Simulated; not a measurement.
MnSe:

```
Se Mn
1.0
     0.00000    2.91000    2.91000
     2.91000    0.00000    2.91000
     2.91000    2.91000    0.00000
Se Mn
1 1
Direct
  0.75000 0.75000 0.75000
  0.00000 0.00000 0.00000
```

- Program: an electronic-structure code
- Task: single point
- Functional: PBEsol
- Potentials or basis: all-electron LAPW, scalar-relativistic
- Cutoff: 285 eV (chosen from the basis error)
- Basis error allowed: 0.001 eV/atom
- k mesh: 8 × 8 × 8
- Occupations: fermi-dirac, width 0.05 eV
- Spin: collinear spin, ferromagnetic start
- Starting moments: [0.0, 4.0] μB

On this cell: pressure -0.3 GPa; largest force zero by symmetry; net moment 4.87 μB per cell; site moments Se +0.10; Mn +4.35 μB; band gap on the k mesh none (metal or under the smearing width).

The same run follows on a disturbed copy (atoms moved at random, drawn with an rms of 0.05 Å):

```
CELL_PARAMETERS angstrom
0.00000 2.91000 2.91000
2.91000 0.00000 2.91000
2.91000 2.91000 0.00000
ATOMIC_POSITIONS crystal
Se 0.74046 0.76411 0.75328
Mn 0.98277 0.00222 0.01638
```

Question: What does the disturbed cell give?

Answer: The energy (extrapolated to zero smearing) moves by +4.6 meV/atom; pressure -0.2 GPa; largest force 0.312 eV/Å; net moment 4.87 μB per cell; site moments Se +0.10; Mn +4.32 μB; band gap on the k mesh none (metal or under the smearing width).

Forces on the atoms (eV/Å):
```
Se   0.035  0.086 -0.298
Mn  -0.035 -0.086  0.298
```

Stress tensor (GPa, compression positive):
```
-0.18  1.24 -0.35
 1.24 -0.19 -0.13
-0.35 -0.13 -0.29
```

Caveats: a cell with one magnetic atom can't hold antiferromagnetic order, which such compounds often take; semilocal functionals often make such compounds metallic where correlation or magnetic order opens a gap, which also shifts bond lengths.

Time and hardware: of two timed runs behind this (PBEsol single point; inputs of 2 atoms), the shorter needed 22 s of wall time and the longer 2.6 min, on 2 threads of Intel Xeon Platinum 8259CL (Skylake/Cascade Lake). Launch command: `dft run input.yaml --threads 2 --pin off --max-ram 6144MiB --backend cpu --events-out ev --progress --plain --runs-dir out`. The hosts were shared, and the program was a development build.
